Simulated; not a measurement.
The system is NiS.

```xyz
4
Lattice="3.4250 0.0000 0.0000 -1.7125 2.9661 0.0000 0.0000 0.0000 5.3400" Properties=species:S:1:pos:R:3 pbc="T T T"
Ni    0.0000    0.0000    2.6700
Ni    0.0000    0.0000    0.0000
S     1.7125    0.9887    4.0050
S     0.0000    1.9774    1.3350
```

Base run:

| Item | Value |
| --- | --- |
| Program | unnamed code |
| Functional | PBEsol |
| Potentials or basis | built-in PAW |
| Cutoff | 420 eV |
| Density cutoff | 1680 eV |
| k mesh | 9 × 9 × 5 |
| Occupations | fermi-dirac, width 0.05 eV |
| Spin | collinear spin, ferromagnetic start |
| Starting moments | [1.0, 1.0, 0.0, 0.0] μB |

Its results: band gap on the k mesh none (metal or under the smearing width); pressure -8.5 GPa; net moment 0.00 μB per cell.

Problem. The run is repeated on the same cell with these changes: functional from PBEsol to BLYP. What comes out?

Solution. Band gap on the k mesh none (metal or under the smearing width); pressure 7.5 GPa; net moment 0.00 μB per cell.

BLYP binds less tightly than PBEsol, so the same cell stands under more pressure.

Caveats: the PAW data sets come from PBE, with cores solved anew for the run's functional, which leaves a small shift of forces and pressure; the potentials were made for another functional, which shifts forces and pressure (some runs).

Not every run made on this cell is shown here.

Wall times with 4 atoms in the input: PBEsol band structure, 27 s; BLYP band structure, 34 s. They ran on 2 threads of Intel Xeon at 2.5 GHz (Skylake/Cascade Lake). Launch command: `dft run input.yaml --threads 2 --pin off --max-ram 5632MiB --backend cpu --events-out ev --progress --plain --runs-dir out`. The times give a sense of scale, and aren't a controlled comparison. The hosts were shared with other jobs. The program was a development build.
